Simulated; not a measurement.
# GdIn: levels along high-symmetry lines

```
Gd In
1.0
     3.83000    0.00000    0.00000
     0.00000    3.83000    0.00000
     0.00000    0.00000    3.83000
Gd In
1 1
Direct
  0.00000 0.00000 0.00000
  0.50000 0.50000 0.50000
```

Atoms are numbered in the order listed.

The cell is COD entry 2310167, as deposited and not checked against the literature; nothing was relaxed.

Where the f shell is localised, expect the real compound to differ from this run without U.

Other magnetic orders may lie lower; this is the state that the run reached.

No spin–orbit coupling, which matters for the heavy atoms here.

All numbers below come from an electronic-structure code, DFT, PBE, all-electron LAPW, scalar-relativistic.

Settings: a Γ-centred 9×9×9 k mesh, Fermi–Dirac smearing of 0.05 eV, basis error target 0.25 meV/atom, spin-polarised from start moments Gd1 7 μB, ending with a cell moment of 7.21 μB.

Points in fractions of the reciprocal vectors of this cell: Γ (0, 0, 0), X (0, 0.5, 0), M (0.5, 0.5, 0), R (0.5, 0.5, 0.5). The path joins them by straight lines in the order Γ–X–M–Γ–R–X–R–M; legs that retrace an earlier one aren't tabulated. Energies are in eV from the Fermi level.

Metal or insulator at this level of theory?

No gap opens: metallic or semimetallic.

Tabulate bands 21 to 28 of the spin-down channel, counted from the lowest band of the run, along the path.


```json
{"k (1/Å)": "0.00", "point": "Γ", "band 21": "-14.30", "band 22": "-7.68", "band 23": "0.22", "band 24": "0.22", "band 25": "0.33", "band 26": "0.33", "band 27": "0.33", "band 28": "0.39"}
{"k (1/Å)": "0.21", "point": "", "band 21": "-14.30", "band 22": "-7.48", "band 23": "-0.13", "band 24": "0.25", "band 25": "0.34", "band 26": "0.34", "band 27": "0.36", "band 28": "0.40"}
{"k (1/Å)": "0.41", "point": "", "band 21": "-14.29", "band 22": "-6.90", "band 23": "-1.32", "band 24": "0.29", "band 25": "0.37", "band 26": "0.37", "band 27": "0.37", "band 28": "0.41"}
{"k (1/Å)": "0.62", "point": "", "band 21": "-14.27", "band 22": "-6.03", "band 23": "-2.80", "band 24": "0.30", "band 25": "0.38", "band 26": "0.41", "band 27": "0.41", "band 28": "0.43"}
{"k (1/Å)": "0.82", "point": "X", "band 21": "-14.25", "band 22": "-5.37", "band 23": "-3.70", "band 24": "0.31", "band 25": "0.38", "band 26": "0.42", "band 27": "0.42", "band 28": "0.43"}
{"k (1/Å)": "1.03", "point": "", "band 21": "-14.24", "band 22": "-5.35", "band 23": "-3.45", "band 24": "0.18", "band 25": "0.38", "band 26": "0.39", "band 27": "0.40", "band 28": "0.43"}
{"k (1/Å)": "1.23", "point": "", "band 21": "-14.23", "band 22": "-5.27", "band 23": "-2.76", "band 24": "-0.32", "band 25": "0.34", "band 26": "0.38", "band 27": "0.39", "band 28": "0.46"}
{"k (1/Å)": "1.44", "point": "", "band 21": "-14.20", "band 22": "-5.18", "band 23": "-1.79", "band 24": "-0.86", "band 25": "0.31", "band 26": "0.34", "band 27": "0.39", "band 28": "0.44"}
{"k (1/Å)": "1.64", "point": "M", "band 21": "-14.19", "band 22": "-5.14", "band 23": "-1.08", "band 24": "-1.08", "band 25": "0.13", "band 26": "0.30", "band 27": "0.39", "band 28": "0.39"}
{"k (1/Å)": "1.93", "point": "", "band 21": "-14.22", "band 22": "-5.33", "band 23": "-1.80", "band 24": "-0.93", "band 25": "0.32", "band 26": "0.35", "band 27": "0.39", "band 28": "0.45"}
{"k (1/Å)": "2.22", "point": "", "band 21": "-14.28", "band 22": "-6.26", "band 23": "-1.32", "band 24": "-0.54", "band 25": "0.35", "band 26": "0.35", "band 27": "0.39", "band 28": "0.44"}
{"k (1/Å)": "2.51", "point": "", "band 21": "-14.29", "band 22": "-7.28", "band 23": "-0.07", "band 24": "-0.06", "band 25": "0.34", "band 26": "0.35", "band 27": "0.38", "band 28": "0.40"}
{"k (1/Å)": "2.80", "point": "Γ", "band 21": "-14.30", "band 22": "-7.68", "band 23": "0.22", "band 24": "0.22", "band 25": "0.33", "band 26": "0.33", "band 27": "0.33", "band 28": "0.39"}
{"k (1/Å)": "3.16", "point": "", "band 21": "-14.30", "band 22": "-7.09", "band 23": "-0.05", "band 24": "-0.05", "band 25": "0.12", "band 26": "0.38", "band 27": "0.38", "band 28": "0.41"}
{"k (1/Å)": "3.51", "point": "", "band 21": "-14.28", "band 22": "-5.75", "band 23": "-0.80", "band 24": "-0.80", "band 25": "-0.32", "band 26": "0.40", "band 27": "0.41", "band 28": "0.41"}
{"k (1/Å)": "3.87", "point": "", "band 21": "-14.22", "band 22": "-4.39", "band 23": "-1.82", "band 24": "-1.82", "band 25": "-0.41", "band 26": "0.40", "band 27": "0.41", "band 28": "0.41"}
{"k (1/Å)": "4.22", "point": "R", "band 21": "-14.19", "band 22": "-2.88", "band 23": "-2.27", "band 24": "-2.27", "band 25": "-2.27", "band 26": "0.42", "band 27": "0.42", "band 28": "0.42"}
{"k (1/Å)": "4.51", "point": "", "band 21": "-14.20", "band 22": "-4.10", "band 23": "-2.05", "band 24": "-1.95", "band 25": "-0.63", "band 26": "0.41", "band 27": "0.41", "band 28": "0.42"}
{"k (1/Å)": "4.80", "point": "", "band 21": "-14.22", "band 22": "-4.95", "band 23": "-2.22", "band 24": "-1.08", "band 25": "0.23", "band 26": "0.37", "band 27": "0.40", "band 28": "0.42"}
{"k (1/Å)": "5.09", "point": "", "band 21": "-14.24", "band 22": "-5.30", "band 23": "-3.22", "band 24": "-0.02", "band 25": "0.36", "band 26": "0.39", "band 27": "0.40", "band 28": "0.42"}
{"k (1/Å)": "5.38", "point": "X", "band 21": "-14.25", "band 22": "-5.37", "band 23": "-3.70", "band 24": "0.31", "band 25": "0.38", "band 26": "0.42", "band 27": "0.42", "band 28": "0.43"}
{"k (1/Å)": "6.54", "point": "R", "band 21": "-14.19", "band 22": "-2.88", "band 23": "-2.27", "band 24": "-2.27", "band 25": "-2.27", "band 26": "0.42", "band 27": "0.42", "band 28": "0.42"}
{"k (1/Å)": "6.75", "point": "", "band 21": "-14.19", "band 22": "-3.73", "band 23": "-2.13", "band 24": "-2.13", "band 25": "-1.16", "band 26": "0.41", "band 27": "0.41", "band 28": "0.42"}
{"k (1/Å)": "6.95", "point": "", "band 21": "-14.19", "band 22": "-4.51", "band 23": "-1.75", "band 24": "-1.75", "band 25": "-0.04", "band 26": "0.41", "band 27": "0.41", "band 28": "0.41"}
{"k (1/Å)": "7.16", "point": "", "band 21": "-14.19", "band 22": "-4.98", "band 23": "-1.30", "band 24": "-1.30", "band 25": "0.26", "band 26": "0.33", "band 27": "0.40", "band 28": "0.40"}
{"k (1/Å)": "7.36", "point": "M", "band 21": "-14.19", "band 22": "-5.14", "band 23": "-1.08", "band 24": "-1.08", "band 25": "0.13", "band 26": "0.30", "band 27": "0.39", "band 28": "0.39"}
```

Cost: the run behind this (2 atoms in its input) needed 2.2 min of wall time on one thread (processor not recorded). The program was a development build.
